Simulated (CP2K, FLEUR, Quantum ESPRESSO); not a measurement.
Ti2Ag: 3 runs at one level of theory

```
Ti Ag
1.0
     2.94533    0.00000    0.00000
     0.00000    2.94533    0.00000
     0.00000    0.00000   24.96781
Ti Ag
4 2
Direct
  0.00000 0.00000 0.30039
  0.00000 0.00000 0.46283
  0.50000 0.50000 0.53717
  0.50000 0.50000 0.69961
  0.50000 0.50000 0.38161
  0.00000 0.00000 0.61839
```

Alike in all runs: functional PBE; k mesh 9 × 9 × 1; occupations fermi-dirac, width 0.05 eV; no spin polarisation; no spin-orbit coupling.

```
                                                       program and potentials  plane-wave cutoff (eV)                                                     notes  largest force (eV/Å)
                           Quantum ESPRESSO, PseudoDojo 0.4.1 SR PBE standard                    1143                14.33 valence electrons an atom on average                 0.128
CP2K, POTENTIAL_UZH Ti GTH-PBE-q12, Ag GTH-PBE-q11; TZVP-MOLOPT-PBE-GTH basis                       -  atomic basis; 11.67 valence electrons an atom on average                 0.117
                                                   FLEUR, all-electron, FLAPW                       -                                                         -                 0.125
```

Force on atom 2 (Ag), eV/Å:

```
                                                       program and potentials      x      y       z
                           Quantum ESPRESSO, PseudoDojo 0.4.1 SR PBE standard  0.000  0.000  -0.128
CP2K, POTENTIAL_UZH Ti GTH-PBE-q12, Ag GTH-PBE-q11; TZVP-MOLOPT-PBE-GTH basis  0.000  0.000  -0.117
                                                   FLEUR, all-electron, FLAPW  0.000  0.000  -0.125
```

Rows in atomic bases carry the error of their basis and grid, which can be large.

The functional is the same throughout but for its coding, so the spread measures potentials, basis and numerics; runs on potential files found faulty are left out.

Wall-clock times: Quantum ESPRESSO, 10 min on one thread of Arm Neoverse V1. The hosts were shared with other jobs. The version of Quantum ESPRESSO was 7.5.
